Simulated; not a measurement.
# Li: the effect of functional

Li:

```
Li
1.0
    -1.75465    1.75465    1.75465
     1.75465   -1.75465    1.75465
     1.75465    1.75465   -1.75465
Li
1
Cartesian
  0.0000 0.0000 0.0000
```

Alike in all runs:

```yaml
Program: an electronic-structure code
Task: band structure
Potentials_or_basis: all-electron LAPW, scalar-relativistic
Basis_error_allowed: 0.001 eV/atom
k_mesh: 11 × 11 × 11
Occupations: fermi-dirac, width 0.05 eV
Spin: no spin polarisation
```

**Question.** One run gave: pressure -1.6 GPa. Which functional did it use?
A. PBEsol
B. r2SCAN
C. LDA
D. PBE

**Answer.** C.

```tsv
functional	cutoff	pressure (GPa)
PBEsol	67 eV (chosen from the basis error)	-0.8
LDA	68 eV (chosen from the basis error)	-1.6
r2SCAN	67 eV (chosen from the basis error)	-0.3
PBE	67 eV (chosen from the basis error)	-0.8
```

Timing: 4 timed runs behind this took 0.78 to 1.1 s of wall time each, on one thread of Arm Neoverse V2. Of these: LDA band structure, 0.78 s; r2SCAN band structure, 1.1 s. This isn't a like-for-like benchmark. The hosts were shared, and the program was a development build.
